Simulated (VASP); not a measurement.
Runs of VASP 6.6.1 on AlAs. Symmetry: F-43m, No. 216, cubic system. The conventional cell has a = 5.661 Å, b = 5.661 Å, c = 5.661 Å, α = 90.00°, β = 90.00°, γ = 90.00°. As (site symmetry -43m) is surrounded by 4 Al at 2.45 Å. Al (site symmetry -43m) is surrounded by 4 As at 2.45 Å. 

```tsv
task	level	spin	cell	k mesh	smearing	grid for exact exchange (PRECFOCK)	exchange at q = 0	other keys	mesh quality	gap on the mesh (eV)	pressure (GPa)
single point	RPBE	off	as given	8 × 8 × 8	gaussian 0.05 eV	-	-	-	not flagged	(a)	4.3
single point	optB88-vdW	SOC, no magnetisation	as given	6 × 6 × 6	tetrahedron	-	-	-	not flagged	-	2.5
single point	B3LYP+D4	off	volume scaled by 0.92	4 × 4 × 4	fermi-dirac 0.1 eV	Fast	default	-	coarse	2.66	6.7
density of states	r2SCANh	off	volume scaled by 1.25	4 × 4 × 4	tetrahedron	Normal	truncated	-	coarse	1.35	(b)
```

Alike in all rows: potentials or basis VASP PAW PBE potentials, release 64 (As, Al); cutoff (eV) 520.

Q: Estimate the missing entries.

A: (a) 1.51; (b) -10.8.

Caveats: some runs use coarse meshes; the PAW data sets were made with another functional, which shifts forces and pressure a little.

A k mesh can miss the band edges, and rows without SOC leave out spin-orbit coupling on As.

Cost: 4 timed runs behind this (inputs of 2 atoms) took 11 s to 2.2 min of wall time each, on one MPI rank of Intel Xeon Platinum 8488C (Sapphire Rapids). For example: RPBE single point, 11 s; B3LYP+D4 single point, 43 s; optB88-vdW single point with spin-orbit coupling, 72 s. The times give a sense of scale, and aren't a controlled comparison. The hosts were shared, so the times are rough.
